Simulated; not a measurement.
**RbCl under strain**

Method: DFT PBE, scalar-relativistic, plane waves, PAW. Run with 420 eV cutoff, 6×6×4 k-mesh, Gaussian smearing of 0.02 eV, no spin polarisation.

Starting point, cell and atoms relaxed:

```
Rb Cl
1.0
     3.34800    3.34800    0.00000
    -3.34800    3.34800    0.00000
     0.00000    0.00000    6.69600
Rb Cl
2 2
Direct
  0.00000 0.00000 0.00000
  0.50000 0.50000 0.50000
  0.50000 0.50000 0.00000
  0.00000 0.00000 0.50000
```

Deformation: shear that moves c along a by the strain times its height over the a-b plane, the cell held and the atoms relaxed, all within the symmetry that the strain leaves. Energies are extrapolated to zero smearing. Gaps are Kohn–Sham gaps over the whole zone.

| strain (%) | ΔE (meV/atom) | a (Å) | b (Å) | c (Å) | gap (eV) |
| --- | --- | --- | --- | --- | --- |
| +0.0 | 0.0 | 4.735 | 4.735 | 6.696 | 4.84 |
| +2.0 | 0.2 | 4.735 | 4.735 | 6.697 | 4.82 |
| +4.0 | 1.0 | 4.735 | 4.735 | 6.701 | 4.81 |
| +6.0 | 2.2 | 4.735 | 4.735 | 6.708 | 4.79 |
| +8.0 | 3.9 | 4.735 | 4.735 | 6.717 | 4.76 |
| +12.0 | 8.8 | 4.735 | 4.735 | 6.744 | 4.71 |

Question: What stiffness (1/V) d²E/dε² at zero strain does a cubic fit over all points give?

Answer: A cubic fit gives (1/V) d²E/dε² = 5 GPa at zero strain (the shear constant for this plane and direction).

Time and hardware: 12 of the runs behind this (inputs of 4 atoms) needed 9.4 to 45 s of wall time each (median 20 s), on one thread (processor not recorded). Launch command: `dft run input.yaml --threads 1 --pin off --max-ram 1331MiB --backend cpu --events-out ev --progress --plain --runs-dir out`. The program was a development build.
